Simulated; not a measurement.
## Field gradients of SiC with Fe replacing Si from run to run

Cell of run 1: a supercell of SiC (wurtzite type, P6_3mc) built from an entry of the Crystallography Open Database (COD), with the ions relaxed around the defect (PBE).

```cif
data_structure
_symmetry_space_group_name_H-M 'P 1'
_symmetry_Int_Tables_number 1
_cell_length_a 6.1520
_cell_length_b 9.2280
_cell_length_c 10.0960
_cell_angle_alpha 90.000
_cell_angle_beta 90.000
_cell_angle_gamma 120.000
_cell_volume 496.37
loop_
_atom_site_label
_atom_site_type_symbol
_atom_site_fract_x
_atom_site_fract_y
_atom_site_fract_z
_atom_site_occupancy
Fe1 Fe 0.16707 0.22339 0.00441 1
Si2 Si 0.16664 0.22220 0.50148 1
Si3 Si 0.16708 0.55441 0.00167 1
Si4 Si 0.16638 0.55570 0.50243 1
Si5 Si 0.16866 0.89086 0.00176 1
Si6 Si 0.16690 0.88868 0.50256 1
Si7 Si 0.66620 0.22175 0.00192 1
Si8 Si 0.66658 0.22207 0.50271 1
Si9 Si 0.66602 0.55595 0.00139 1
Si10 Si 0.66752 0.55598 0.50237 1
Si11 Si 0.66580 0.88900 0.00140 1
Si12 Si 0.66586 0.88831 0.50261 1
Si13 Si 0.33284 0.11146 0.25286 1
Si14 Si 0.33391 0.11098 0.75272 1
Si15 Si 0.33284 0.44358 0.25261 1
Si16 Si 0.33415 0.44540 0.75271 1
Si17 Si 0.33305 0.77751 0.25157 1
Si18 Si 0.33257 0.77726 0.75362 1
Si19 Si 0.83422 0.11127 0.25271 1
Si20 Si 0.83220 0.11060 0.75273 1
Si21 Si 0.83296 0.44394 0.25137 1
Si22 Si 0.83334 0.44426 0.75276 1
Si23 Si 0.83359 0.77802 0.25147 1
Si24 Si 0.83357 0.77761 0.75301 1
C25 C 0.16658 0.22208 0.20156 1
C26 C 0.16662 0.22231 0.68943 1
C27 C 0.16661 0.55524 0.19018 1
C28 C 0.16570 0.55569 0.68946 1
C29 C 0.16711 0.88910 0.19023 1
C30 C 0.16615 0.88821 0.68966 1
C31 C 0.66630 0.22173 0.19041 1
C32 C 0.66742 0.22312 0.68924 1
C33 C 0.66683 0.55577 0.18999 1
C34 C 0.66812 0.55579 0.68946 1
C35 C 0.66620 0.88869 0.19002 1
C36 C 0.66573 0.88760 0.68982 1
C37 C 0.33429 0.11025 0.44137 1
C38 C 0.34011 0.10648 0.93656 1
C39 C 0.33481 0.44623 0.44132 1
C40 C 0.34339 0.45698 0.93593 1
C41 C 0.33292 0.77749 0.43974 1
C42 C 0.32985 0.77582 0.94104 1
C43 C 0.83090 0.11000 0.44135 1
C44 C 0.81811 0.10510 0.93658 1
C45 C 0.83319 0.44428 0.43942 1
C46 C 0.83329 0.44451 0.94024 1
C47 C 0.83377 0.77810 0.43966 1
C48 C 0.83607 0.77925 0.94043 1
```

Atom numbers follow the list; atoms alike are taken as one site, whose name carries the number of the first.

All runs are DFT with the program (plane waves and PAW, scalar-relativistic unless spin–orbit coupling is named, Γ-centred meshes, Fermi–Dirac smearing where given) in this cell, at cell charge -1. Start moments of run 1 as typed (μB): 5 on each Fe, none on the rest.

Run 1: PBE, with a start moment, atoms relaxed; 420 eV, 4×3×2 k-points, smearing 0.01 eV.
Run 2: r2SCAN, with a start moment, at the relaxed atoms; 500 eV, 4×3×2 k-points, smearing 0.01 eV.
Run 3: PBE+U, with a start moment, at the relaxed atoms; 420 eV, 4×3×2 k-points, smearing 0.01 eV (U = 4.0 eV on Fe d).

**Question.** What does each run give, and what moves the gradients most?

**Answer.** 

```
run   Fe V_zz (η)  Si5 V_zz (η)  Si7 V_zz (η)  C38 V_zz (η)  C44 V_zz (η)  absolute moment (μB)
  1  -3.76 (0.98)  -1.02 (0.82)  -1.00 (0.60)  -0.44 (0.57)  -0.45 (0.53)                   4.5
  2   0.53 (0.09)  -1.12 (0.89)   0.98 (0.70)  -0.86 (0.48)  -0.88 (0.36)                   5.0
  3   0.87 (0.10)  -1.14 (0.86)   0.99 (0.59)  -0.73 (0.56)  -0.76 (0.40)                   5.0
```

V_zz in 10²¹ V/m²; 5 of the 48 sets of like atoms are followed. Against run 1, the gradient tensors on these sites move by at most 3.93 in run 2 (Fe), 4.15 in run 3 (Fe). Taken one at a time, the Hubbard term moves the tensors on these sites by up to 4.15 (largest principal value of the change, on Fe), the functional (r2SCAN with its higher cutoff) by 3.93 (Fe). Without a gap such differences can lie within the error of the k-mesh, so this order isn't firm. On some sites the largest principal value moves to another axis from run to run, and the sign of V_zz can flip with it.

The defect repeats with the cell of 48 atoms, so it feels its images: sites between two images don't show the values beside a lone defect, and zeros or small values of η there can come from the images' arrangement. C and Si carry a gradient in the pure host already, so the values there aren't the defect's effect alone. A uniform background compensates the cell's charge. With these PAW files V_zz is typically within 2 to 3 % of all-electron values, but misses above 10 % occur on Fe. In run 2 the program didn't check the stability of the electronic state in full, so a lower one may lie near. In runs 2, 3 the gap is small for the k-mesh or the smearing, and small gradients can still move by 0.1 × 10²¹ V/m² or more. In run 1 the defect cell has no gap above 0.1 eV, so the values hang on the smearing and the k-mesh.

Time and hardware: 3 timed runs behind this (inputs of 48 atoms) needed 2.8 to 7.1 min of wall time each, on 4 threads of Arm Neoverse V2. Launch command: `dft run input.yaml --threads 4 --pin off --max-ram 8192MiB --backend cpu --events-out ev --progress --plain --runs-dir out`. The machines were shared, and the program was a development build.
